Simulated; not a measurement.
# TiRu: a single-point run

The task is a single-point run on TiRu. The structure is shown as the input types it.

Program: an electronic-structure code. Level of theory: DFT, PBE, all-electron LAPW, scalar-relativistic. These are calculated values, not measurements.

### 1 The structure to begin with

Symmetry: Pm-3m, No. 221, cubic system. Conventional cell: a = 3.067 Å, b = 3.067 Å, c = 3.067 Å, α = 90.00°, β = 90.00°, γ = 90.00°. Ti (site symmetry m-3m) is surrounded by 8 Ru at 2.66 Å. Ru (site symmetry m-3m) has 8 Ti at 2.66 Å in its first shell of neighbours.

Coordinates:

```
Ti Ru
1.0
     3.06700    0.00000    0.00000
     0.00000    3.06700    0.00000
     0.00000    0.00000    3.06700
Ti Ru
1 1
Direct
  0.50000 0.50000 0.50000
  0.00000 0.00000 0.00000
```

### 2 The run

input.yaml reads:

```yaml
crystal:
  lattice:
    - [3.067, 0.0, 0.0]
    - [0.0, 3.067, 0.0]
    - [0.0, 0.0, 3.067]
  atoms:
    - { symbol: Ti, position: [0.5, 0.5, 0.5] }
    - { symbol: Ru, position: [0.0, 0.0, 0.0] }
kpoints:
  mp_grid: { grid: [12, 12, 12] }
scf:
  occupations: { method: fermi_dirac, width: 0.05 }
  convergence: { dr2_threshold: 1.0e-14 }
  max_iter: 80
hamiltonian:
  xc: pbe
  pseudopotentials:
    kind: all_electron
    lapw: { basis_error: 0.0005 }
    nuclear_model: point
output:
  forces: true
  stress: true
  eigenvalues: true
```

The run is started by

```
$ dft run input.yaml --threads 1 --pin off --max-ram 2048MiB --backend cpu --events-out ev --progress --plain --runs-dir out
```

Standard output, cut to the lines that bear on the results:

```text
LAPW: plane waves up to 8.732 Å⁻¹, error target 5.0e-4 eV per atom; small_component_spin mean_spin; Ti in spheres of 1.308 Å, 12 of its electrons in bands, Dirac shells []; Ru in spheres of 1.348 Å, 32 of its electrons in bands, Dirac shells []
[...]
Pseudopotentials: kind: all_electron
Pseudopotential: Ti, LAPW, valence charge 12, Koelling and Harmon's equation, point nucleus
Pseudopotential: Ru, LAPW, valence charge 32, Koelling and Harmon's equation, point nucleus
Functional definition: PBE
[...]
Crystal: 2 atoms, lattice volume = 28.850 Å³
Basis set: ecut = 290.4769018387351 eV, 341 PW (Γ), exchange–correlation at level 2
Bands: 27, of which v1, the nominal top of the filled ones, is band 22 counted from 1 (21 counted from 0)
Symmetry: 48 space group operations
Space group: Pm-3m (ITA 221), of the structure as read, at distance tolerance 3.1e-5 Å
k-points: 84 of 1728
[...]
SCF iter   1: F=—  HF=-146533.280248 eV  |F-HF|=—  |Δ(HF+E_count)|=         —  Δρ=6.47e-2  dr2=1.41e0  ethr=3.19e-3  ⟨swp⟩=2.0  Hψ=14755  notcnv=0
[...]
the basis was enlarged: its passes take 1.3 MiB over the memory plan, 1 of 1 planned eigensolver slots
[...]
SCF iter  17: F=-146532.098725 eV  HF=-146532.098725 eV  |F-HF|=0.00e0  |Δ(HF+E_count)|=  5.82e-11  Δρ=1.17e-8  dr2=7.13e-17  ethr=7.70e-12 (applied; sched 1.00e-12)  ⟨swp⟩=2.0  Hψ=6816  notcnv=0
[...]
SCF converged after 17 iterations
Free energy (F): -146532.098725 eV
[...]
E sigma→0 (E₀):  -146532.096640 eV
Entropy (-TS):   -0.004170 eV (-2.085 meV/atom)
Fermi energy:    20.636370 eV
[...]
--- Forces (eV/Å), atoms counted from 1 ---
  atom   1  Ti    -0.00000000     0.00000000     0.00000000
  atom   2  Ru    -0.00000000     0.00000000    -0.00000000
[...]
--- Stress (GPa, compression-positive) ---
        3.092734       0.000000       0.000000
        0.000000       3.092734       0.000000
        0.000000       0.000000       3.092734
  P = ⅓ Tr σ = 3.0927 GPa (30.927 kbar)
--- Band table (eV; the first three rows and the last of 84) ---
[...]
```

Wall time 38 s (1 thread of Arm Neoverse V1, shared host); peak memory 0.47 GiB.

### 3 Checking the result

The program finished normally. That alone doesn't make the input a sound one.

The suspect setting: scf.convergence.dr2_threshold is 1.0e-14. What could go wrong: threshold needlessly tight. Once met, so tight a threshold does no harm; it costs cycles.

To check: delete scf.convergence.dr2_threshold (the default then holds).

### 4 Second run, to compare

Other changes include scf.max_iter.

Changes to input.yaml since step 2:

```diff
@@ -12,4 +12,2 @@
   occupations: { method: fermi_dirac, width: 0.05 }
-  convergence: { dr2_threshold: 1.0e-14 }
-  max_iter: 80
 hamiltonian:
```

The run is started by

```
$ dft run input.yaml --threads 1 --pin off --max-ram 2048MiB --backend cpu --events-out ev --progress --plain --runs-dir out
```

Excerpt of the output:

```text
[...]
Basis set: ecut = 290.4769018387351 eV, 341 PW (Γ), exchange–correlation at level 2
[...]
k-points: 84 of 1728
[...]
SCF iter   1: F=—  HF=-146533.280248 eV  |F-HF|=—  |Δ(HF+E_count)|=         —  Δρ=6.47e-2  dr2=1.41e0  ethr=3.19e-3  ⟨swp⟩=2.0  Hψ=14755  notcnv=0
preconditioner: auto → Kerker (q_TF=auto, 2.927 Å⁻¹)  [metal: Δε(μ)=0.041 eV  Ē_g=5.073 eV  σ=0.050 eV  W_gap=0.20  n_scr=18 (ndim 8)  ℏωp=23.9 eV  f_vac=0.000  D(μ)=0.41/eV (n_scr^D=0)]
SCF iter   2: F=—  HF=-146533.979045 eV  |F-HF|=—  |Δ(HF+E_count)|=   6.99e-1  Δρ=9.83e-2  dr2=4.90e0  ethr=3.19e-3  ⟨swp⟩=2.2  Hψ=6579  notcnv=0  recentre
[...]
SCF iter   9: F=—  HF=-146532.098725 eV  |F-HF|=—  |Δ(HF+E_count)|=   2.06e-5  Δρ=9.74e-5  dr2=4.21e-6  ethr=9.23e-8  ⟨swp⟩=2.0  Hψ=6816  notcnv=0
SCF iter  10: F=-146532.098725 eV  HF=-146532.098725 eV  |F-HF|=4.02e-9  |Δ(HF+E_count)|=   8.35e-7  Δρ=1.63e-5  dr2=7.18e-8  ethr=9.57e-9  ⟨swp⟩=2.0  Hψ=6816  notcnv=0
[...]
SCF converged after 10 iterations
Free energy (F): -146532.098725 eV
[...]
E sigma→0 (E₀):  -146532.096639 eV
[...]
Fermi energy:    20.636368 eV
[...]
  P = ⅓ Tr σ = 3.0929 GPa (30.929 kbar)
[...]
```

Run time: 28 s. Hardware: 1 thread of Arm Neoverse V1, shared host; peak memory 0.47 GiB.

| run | ending | energy change | pressure (GPa) | gap (eV) | force (eV/Å) | cycles | time |
| --- | --- | --- | --- | --- | --- | --- | --- |
| first try | converged | 0.0 meV/atom | 3.1 | 0.00 | 0.00 | 17 | 38 s |
| second try | converged | 0 | 3.1 | 0.00 | 0.00 | 10 | 28 s |

### 5 Outcome

| quantity | value |
| --- | --- |
| first try | converged, 17 SCF cycles |
| setting under test | dr2_threshold 1.0e-14 |
| second try | converged, 10 SCF cycles |
| total energy | -146532.0987 eV |
| pressure | 3.09 GPa |
| gap on the mesh | none (metal on this mesh) |
| largest force | 0.000 eV/Å |

In words: Both runs end at the same energy: the doubtful setting did not spoil the result here, but it cost 17 cycles against 10.
